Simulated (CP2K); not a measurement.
**EuSe under changes of volume**

One of the cells (29.661 Å³/atom); the others are scaled copies at fixed shape and fractional positions:

```
Eu Se
1.0
     4.37770    0.00000    0.00000
     2.18885    3.79120    0.00000
     2.18885    1.26373    3.57438
Eu Se
1 1
Direct
  0.00000 0.00000 0.00000
  0.50000 0.50000 0.50000
```

- Program: CP2K 2026.2
- Functional: PBE
- Potentials or basis: GTH_POTENTIALS Eu GTH-PBE-q17; POTENTIAL_UZH Se GTH-PBE-q6; DZVP-MOLOPT-SR-GTH, DZVP-MOLOPT-PBE-GTH basis
- Density cutoff: 6123 eV
- k mesh: 8 × 8 × 8
- Occupations: fermi-dirac, width 0.05 eV
- Spin: collinear spin, ferromagnetic start
- Starting moments: [7.0, 0.0] μB

```tsv
volume (Å³/atom)	energy over the lowest point (meV/atom)	pressure (GPa)
27.882	?	?
28.475	24.90	3.7
29.068	13.11	2.6
29.661	5.25	1.6
30.255	0.99	0.7
30.848	0.00	-0.2
31.441	1.99	-0.9
```

Q: What does the run at 27.882 Å³/atom give?

A: Energy over the lowest point 40.96 meV/atom; pressure 4.9 GPa.

Worked out: A Birch-Murnaghan fit of order 3 (a polynomial in V^(-2/3)) to the other rows has its minimum at 30.74 Å³/atom with B0 = V·E''(V) = 42 GPa and B' = 3.8. It gives 41.03 meV/atom at 27.882 Å³/atom, against the run's 40.96, and -dE/dV = 5.0 GPa, against 4.9.

Energies are extrapolated to zero smearing.

Caveats: the basis of atomic orbitals isn't converged, which shifts pressures, moduli and gaps; a cell with one magnetic atom can't hold antiferromagnetic order, which such compounds often take; without U or exact exchange the f levels are misplaced, which can shift volumes.

Run times: 7 timed runs behind this (PBE single point; inputs of 2 atoms) took 3.3 to 4.2 min of wall time each (median 3.5 min), on 4 threads of Intel Xeon Platinum 8488C (Sapphire Rapids). Launch command: `OMP_NUM_THREADS=4 cp2k.psmp -i euse_eos.inp -o euse_eos.out`. The hosts were shared with other jobs, which can slow a run.
